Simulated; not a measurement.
**BaGe₂: do energies and stresses tell the same story?**

Theory: DFT PBE, scalar-relativistic, plane waves, PAW.

Cutoff 420 eV; k points 10×10×10 on the computed 6-atom cell (Γ-centred); Gaussian smearing, width 0.10 eV; no spin polarisation.

Relaxed cell: I4_1/amd, a = 4.814 Å, b = 4.814 Å, c = 14.871 Å, α = 90.00°, β = 90.00°, γ = 90.00°, 6 atoms in the primitive cell. Whether it is the stable form of this composition wasn't checked.

Energies at zero smearing and pressures from the stress tensor, at volumes with shape and atoms relaxed:
```tsv
V (Å³/atom)	E − E(first) (meV/atom)	P (GPa)
25.274	0.00	6.57
26.135	-29.62	4.52
26.997	-49.07	2.77
27.859	-59.82	1.27
28.720	-63.14	0.00
29.582	-60.15	-1.08
30.443	-51.77	-2.01
31.592	-33.54	-3.03
```

Q: Check P = −dE/dV between neighbouring volumes, and get the bulk modulus from the pressures alone.

A: With 1 eV/Å³ = 160.2 GPa:
```
middle V (Å³/atom)  −ΔE/ΔV (GPa) mean P (GPa)
            25.705         5.507         5.548
            26.566         3.618         3.645
            27.428         1.998         2.021
            28.289         0.618         0.637
            29.151        -0.556        -0.542
            30.013        -1.559        -1.548
            31.018        -2.542        -2.522
```

The two differ by 0.04 GPa at most. The mean of two end pressures misses the average over a step by about ΔV² P″/12, up to 0.03 GPa here; with that taken off 0.01 GPa remains. Around V = 28.720 Å³/atom, the two neighbours give B = −V ΔP/ΔV = 28.720 × 2.36 / 1.723 = 39.3 GPa, against B0 = 39.1 GPa from the Birch–Murnaghan fit of the energies.

Cost: 9 runs of about 15 core-minutes in all, on Intel Xeon 6975P-C (Granite Rapids) (shared hosts).